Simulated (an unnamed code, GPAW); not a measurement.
# Equation of state of IrSn2 under PBEsol

```xyz
3
Lattice="0.0000 3.1690 3.1690 3.1690 0.0000 3.1690 3.1690 3.1690 0.0000" Properties=species:S:1:pos:R:3 pbc="T T T"
Ir    0.0000    0.0000    0.0000
Sn    4.7535    4.7535    4.7535
Sn    1.5845    1.5845    1.5845
```

The cell was scaled at fixed shape and fractions and run with GPAW, PAW data sets generated for this functional, cutoff 600 eV; PBEsol, k mesh 7 × 7 × 7 on the cell of 3 atoms, fermi-dirac occupations of 0.05 eV, no spin polarisation, no spin-orbit coupling. Energies are those that the program minimises, any entropy of the smearing included. For a metal such a mesh isn't converged to the digits shown.

```tsv
V (Å³/atom)	energy over the lowest row (meV/atom)
19.9436	32.00
20.3679	?
20.7923	2.50
21.2166	0.00
21.6409	4.25
22.0652	14.30
22.4896	29.35
```

Q: Fit the third-order Birch-Murnaghan form, give V0, B0 and B′, and predict the energy left open.

A: With y = (V0/V)^(2/3), E = E0 + (9 V0 B0/16) [(y - 1)³ B′ + (y - 1)² (6 - 4y)]. Least squares through the rows shown give V0 = 21.1516 Å³/atom, E0 = -0.07 meV, B0 = 129.2 GPa (1 eV/Å³ = 160.218 GPa) and B′ = 6.26, with a largest miss of 0.01 meV. At V = 20.3679 the form with these constants gives 12.76 meV; the run gave 12.76 meV an atom. Other set-ups at this level, from all their volumes (Å³/atom, GPa): unnamed code, all-electron LAPW, scalar-relativistic: V0 21.248, B0 127.2.

Wall time with 3 atoms in the input: PBEsol equation of state in the unnamed code, 55 s on 2 threads, on Arm Neoverse V2. Time covers all that its run computed. The hosts were shared, so times are rough. The unnamed code was a development build.
